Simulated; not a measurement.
Run times of several calculations on K₃ScV₂O₈

Cell: 14 atoms, space group P-3m1, a = 5.764 Å, b = 5.764 Å, c = 7.475 Å, α = 90.00°, β = 90.00°, γ = 120.00°.

All runs are DFT with the program on 1 thread of Intel Xeon Platinum 8259CL CPU @ 2.50GHz (Skylake/Cascade Lake) (x86_64; 32 cores open to the job, memory cap 2.5 GiB, no GPU), a shared host.

Problem. Rank the runs by wall time, shortest first.
A. relaxation of the ions, PBE, 420 eV, 5×5×4 k-points, smearing 0.02 eV
B. single point, PBE, 420 eV, 5×5×4 k-points, smearing 0.02 eV
C. single point at relaxed positions, r2SCAN, 500 eV, 5×5×4 k-points, smearing 0.02 eV

Solution. B (26 s, 0.71 GiB), C (50 s, 1.2 GiB), A (75 s, 0.7 GiB).
